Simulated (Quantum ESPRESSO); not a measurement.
Write the native input for Quantum ESPRESSO 7.5 that does the following.

- Task: band structure
- Functional: AM05
- Potentials or basis: PseudoDojo 0.4.1 SR PBE standard
- Cutoff: 980 eV
- Density cutoff: 3918 eV
- k mesh: 6 × 6 × 6
- Occupations: fermi-dirac, width 0.05 eV
- Spin: no spin polarisation
- Mixing beta: 0.5
- Most SCF iterations: 120
- SCF threshold: 8e-10 Ry

YSn3:

```
Sn Y
1.0
     4.70033    0.00000    0.00000
     0.00000    4.70033    0.00000
     0.00000    0.00000    4.70033
Sn Y
3 1
Direct
  0.00000 0.50000 0.50000
  0.50000 0.00000 0.50000
  0.50000 0.50000 0.00000
  0.00000 0.00000 0.00000
```

The cell is a database's computed one.

These files were run (other wordings do the same):

pw.in

```
&CONTROL
  calculation = 'scf'
  prefix = 'pwscf'
  outdir = './tmp'
  pseudo_dir = './pseudo'
  tprnfor = .true.
  tstress = .true.
  disk_io = 'low'
/
&SYSTEM
  ibrav = 0
  nat = 4
  ntyp = 2
  ecutwfc = 72
  nbnd = 36
  input_dft = 'XC-000I-000I-120L-135L-000I-000I'
  occupations = 'smearing'
  smearing = 'fd'
  degauss = 0.00367493
/
&ELECTRONS
  conv_thr = 8d-10
  electron_maxstep = 120
  mixing_beta = 0.5
/
ATOMIC_SPECIES
Sn   118.7100 Sn.upf
Y     88.9058 Y.upf
CELL_PARAMETERS bohr
   8.8823359229    0.0000000000    0.0000000000
   0.0000000000    8.8823359229    0.0000000000
   0.0000000000    0.0000000000    8.8823359229
ATOMIC_POSITIONS bohr
Sn     0.0000000000    4.4411679615    4.4411679615
Sn     4.4411679615    0.0000000000    4.4411679615
Sn     4.4411679615    4.4411679615    0.0000000000
Y      0.0000000000    0.0000000000    0.0000000000
K_POINTS automatic
6 6 6 0 0 0
```

bands.in

```
&CONTROL
  calculation = 'bands'
  prefix = 'pwscf'
  outdir = './tmp'
  pseudo_dir = './pseudo'
  disk_io = 'low'
  verbosity = 'high'
/
&SYSTEM
  ibrav = 0
  nat = 4
  ntyp = 2
  ecutwfc = 72
  nbnd = 36
  input_dft = 'XC-000I-000I-120L-135L-000I-000I'
  occupations = 'smearing'
  smearing = 'fd'
  degauss = 0.00367493
/
&ELECTRONS
  conv_thr = 1d-08
  electron_maxstep = 120
  mixing_beta = 0.5
  diago_full_acc = .true.
/
ATOMIC_SPECIES
Sn   118.7100 Sn.upf
Y     88.9058 Y.upf
CELL_PARAMETERS bohr
   8.8823359229    0.0000000000    0.0000000000
   0.0000000000    8.8823359229    0.0000000000
   0.0000000000    0.0000000000    8.8823359229
ATOMIC_POSITIONS bohr
Sn     0.0000000000    4.4411679615    4.4411679615
Sn     4.4411679615    0.0000000000    4.4411679615
Sn     4.4411679615    4.4411679615    0.0000000000
Y      0.0000000000    0.0000000000    0.0000000000
K_POINTS crystal
60
 0.0000000000  0.0000000000  0.0000000000 1
 0.0000000000  0.0714285714  0.0000000000 1
 0.0000000000  0.1428571429  0.0000000000 1
 0.0000000000  0.2142857143  0.0000000000 1
 0.0000000000  0.2857142857  0.0000000000 1
 0.0000000000  0.3571428571  0.0000000000 1
 0.0000000000  0.4285714286  0.0000000000 1
 0.0000000000  0.5000000000  0.0000000000 1
 0.0714285714  0.5000000000  0.0000000000 1
 0.1428571429  0.5000000000  0.0000000000 1
 0.2142857143  0.5000000000  0.0000000000 1
 0.2857142857  0.5000000000  0.0000000000 1
 0.3571428571  0.5000000000  0.0000000000 1
 0.4285714286  0.5000000000  0.0000000000 1
 0.5000000000  0.5000000000  0.0000000000 1
 0.4545454545  0.4545454545  0.0000000000 1
 0.4090909091  0.4090909091  0.0000000000 1
 0.3636363636  0.3636363636  0.0000000000 1
 0.3181818182  0.3181818182  0.0000000000 1
 0.2727272727  0.2727272727  0.0000000000 1
 0.2272727273  0.2272727273  0.0000000000 1
 0.1818181818  0.1818181818  0.0000000000 1
 0.1363636364  0.1363636364  0.0000000000 1
 0.0909090909  0.0909090909  0.0000000000 1
 0.0454545455  0.0454545455  0.0000000000 1
 0.0000000000  0.0000000000  0.0000000000 1
 0.0357142857  0.0357142857  0.0357142857 1
 0.0714285714  0.0714285714  0.0714285714 1
 0.1071428571  0.1071428571  0.1071428571 1
 0.1428571429  0.1428571429  0.1428571429 1
 0.1785714286  0.1785714286  0.1785714286 1
 0.2142857143  0.2142857143  0.2142857143 1
 0.2500000000  0.2500000000  0.2500000000 1
 0.2857142857  0.2857142857  0.2857142857 1
 0.3214285714  0.3214285714  0.3214285714 1
 0.3571428571  0.3571428571  0.3571428571 1
 0.3928571429  0.3928571429  0.3928571429 1
 0.4285714286  0.4285714286  0.4285714286 1
 0.4642857143  0.4642857143  0.4642857143 1
 0.5000000000  0.5000000000  0.5000000000 1
 0.4545454545  0.5000000000  0.4545454545 1
 0.4090909091  0.5000000000  0.4090909091 1
 0.3636363636  0.5000000000  0.3636363636 1
 0.3181818182  0.5000000000  0.3181818182 1
 0.2727272727  0.5000000000  0.2727272727 1
 0.2272727273  0.5000000000  0.2272727273 1
 0.1818181818  0.5000000000  0.1818181818 1
 0.1363636364  0.5000000000  0.1363636364 1
 0.0909090909  0.5000000000  0.0909090909 1
 0.0454545455  0.5000000000  0.0454545455 1
 0.0000000000  0.5000000000  0.0000000000 1
 0.5000000000  0.5000000000  0.0000000000 1
 0.5000000000  0.5000000000  0.0625000000 1
 0.5000000000  0.5000000000  0.1250000000 1
 0.5000000000  0.5000000000  0.1875000000 1
 0.5000000000  0.5000000000  0.2500000000 1
 0.5000000000  0.5000000000  0.3125000000 1
 0.5000000000  0.5000000000  0.3750000000 1
 0.5000000000  0.5000000000  0.4375000000 1
 0.5000000000  0.5000000000  0.5000000000 1
```

Potentials or basis: PseudoDojo 0.4.1 SR PBE standard.

Command:

```sh
$ OMP_NUM_THREADS=1 pw.x -in pw.in > pw.out
$ OMP_NUM_THREADS=1 pw.x -in bands.in > bands.out
```

Results of the run:

* Pressure: -1.9 GPa
* Band gap on the k mesh: none (metal or under the smearing width)

Caveat: the potentials were made for another functional, which shifts forces and pressure; spin-orbit coupling is left out, which moves the levels of the heavy elements.

It took 2.1 min on 1 thread of INTEL(R) XEON(R) PLATINUM 8581C CPU @ 2.30GHz (Emerald Rapids), on a shared host, peak memory 0.3 GiB.
